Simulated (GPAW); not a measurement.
Crystal: Ga2Cu.

```
Ga Cu
1.0
     2.83000    0.00000    0.00000
     0.00000    2.83000    0.00000
     0.00000    0.00000    5.83900
Ga Cu
2 1
Direct
  0.50000 0.50000 0.70500
  0.50000 0.50000 0.29500
  0.00000 0.00000 0.00000
```

- Program: GPAW 26.7.0
- Task: single point
- Functional: PBE
- Potentials or basis: GPAW PAW data sets (gpaw-data 1.2.1)
- Cutoff: 600 eV
- Basis: pw
- k mesh: 9 × 9 × 5
- Occupations: fermi-dirac, width 0.05 eV
- Spin: no spin polarisation

On this cell: pressure 2.1 GPa; largest force 0.977 eV/Å; band gap on the k mesh none (metal or under the smearing width).

The same run follows on a disturbed copy (atoms moved at random, drawn with an rms of 0.05 Å):

```
Ga Cu
1.0
     2.83000    0.00000    0.00000
     0.00000    2.83000    0.00000
     0.00000    0.00000    5.83900
Ga Cu
2 1
Direct
  0.50255 0.49491 0.70739
  0.51558 0.50447 0.29534
  0.98466 0.98932 0.99614
```

Q: What does the disturbed cell give?

A: The energy (extrapolated to zero smearing) moves by -0.4 meV/atom; pressure 2.2 GPa; largest force 0.920 eV/Å; band gap on the k mesh none (metal or under the smearing width).

Forces in eV/Å, atoms in the order of the input:
```
Ga  -0.095 -0.038  0.775
Ga  -0.087 -0.039 -0.915
Cu   0.182  0.077  0.140
```

Stress tensor (GPa, compression positive):
```
 1.32  0.07 -0.17
 0.07  1.38 -0.16
-0.17 -0.16  4.01
```

Caveats: with these Cu and Au data sets, volumes or pressures lay over 1.5 % or 2 GPa off other programs in two to four cells of ten.

Timing: of two timed runs behind this (PBE single point; inputs of 3 atoms), the shorter took 13 s of wall time and the longer 55 s, on one thread of AMD EPYC 9R14 (Zen 4). The hosts were shared, so the times are rough.
